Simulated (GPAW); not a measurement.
MgS:

```
CELL_PARAMETERS angstrom
4.03462 0.00000 0.00000
-2.01731 3.49409 0.00000
0.00000 0.00000 6.43229
ATOMIC_POSITIONS crystal
S 0.66667 0.33333 0.87924
S 0.33333 0.66667 0.37924
Mg 0.33333 0.66667 0.99575
Mg 0.66667 0.33333 0.49575
```

The cell comes from a database or a generator and needn't be the stable form of this composition.

```yaml
Program: GPAW 26.7.0
Task: relaxation of cell and atoms
Functional: revPBE
Potentials_or_basis: the program's PAW data sets (release 1.2.1) made for this functional
Cutoff: 800 eV
Basis: pw
k_mesh: 6 × 6 × 3
Occupations: fermi-dirac, width 0.05 eV
Spin: no spin polarisation
```

At the start: pressure 2.4 GPa; volume 22.67 Å³/atom.

Where does the relaxation end?

Over 6 steps the energy falls by 7.3 meV/atom and the volume is 23.66 Å³/atom (+4.4 %); space group P6_3mc (No. 186, to 0.05 Å).

Step by step:
| step | energy change (eV) | largest force (eV/Å) | pressure (GPa) | volume (Å³) |
| --- | --- | --- | --- | --- |
| 1 | 0.0000 | 0.0449 | 2.41 | 90.68 |
| 2 | -0.0049 | 0.0377 | 2.18 | 91.01 |
| 3 | -0.0290 | 0.0208 | 0.13 | 94.34 |
| 4 | -0.0291 | 0.0187 | 0.03 | 94.51 |
| 5 | -0.0292 | 0.0118 | -0.02 | 94.61 |
| 6 | -0.0293 | 0.0008 | -0.05 | 94.66 |

Final structure:
```cif
data_structure
_symmetry_space_group_name_H-M 'P 1'
_symmetry_Int_Tables_number 1
_cell_length_a 4.0932
_cell_length_b 4.0932
_cell_length_c 6.5237
_cell_angle_alpha 90.000
_cell_angle_beta 90.000
_cell_angle_gamma 120.000
_cell_volume 94.66
loop_
_atom_site_label
_atom_site_type_symbol
_atom_site_fract_x
_atom_site_fract_y
_atom_site_fract_z
_atom_site_occupancy
S1 S 0.66667 0.33333 0.87844 1
S2 S 0.33333 0.66667 0.37844 1
Mg1 Mg 0.33333 0.66667 0.99656 1
Mg2 Mg 0.66667 0.33333 0.49656 1
```

Caveat: the real-space grid changes only in steps as the cell moves.

Run time: the revPBE cell relaxation behind this (4 atoms in its input) took 3.5 min of wall time on one thread of Arm Neoverse V1. The host was shared with other jobs.
